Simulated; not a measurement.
ZrSeS:

```xyz
3
Lattice="3.7500 0.0000 0.0000 -1.8750 3.2476 0.0000 0.0000 0.0000 6.2348" Properties=species:S:1:pos:R:3 pbc="T T T"
Zr    0.0000    0.0000    0.0780
Se    1.8750    1.0825    4.6972
S     0.0000    2.1651    1.4596
```

The cell comes from a database or a generator and needn't be the stable form of this composition.

Base run:

| Item | Value |
| --- | --- |
| Program | unnamed code |
| Functional | PBE |
| Potentials or basis | built-in PAW |
| Cutoff | 420 eV (not typed: the program's choice for these potentials) |
| k mesh | 8 × 8 × 5 |
| Occupations | gaussian, width 0.02 eV |
| Spin | no spin polarisation |

Its results: band gap on the k mesh 0.71 eV, indirect (least direct gap 1.27 eV); pressure 0.5 GPa; largest force 0.130 eV/Å.

Q: The run is repeated on the same cell with these changes: functional from PBE to RPBE; occupations from gaussian, width 0.02 eV to tetrahedron. What comes out?

A: Band gap on the k mesh 0.76 eV, indirect (least direct gap 1.31 eV); pressure 2.5 GPa; largest force 0.209 eV/Å.

Caveats: odd divisions of the mesh miss points on the zone boundary, where band edges often lie, so the gap on the mesh can be too wide; this functional lacks dispersion, which binds the layers, so the pressure and a relaxed spacing across them are unreliable; the PAW data sets come from PBE, with cores solved anew for the run's functional, which leaves a small shift of forces and pressure (some runs); with tetrahedron occupations forces and stress needn't match the slope of the energy (some runs).

A k mesh can miss the band edges.

Wall time of the runs with 3 atoms in the input: PBE single point, 5.8 s; RPBE single point, 6.5 s. They ran on one thread of Intel Xeon at 2.3 GHz. Launch command: `dft run input.yaml --threads 1 --pin off --max-ram 3584MiB --backend cpu --events-out ev --progress --plain --runs-dir out`. This isn't a like-for-like benchmark. The hosts were shared with other jobs. The program was a development build.
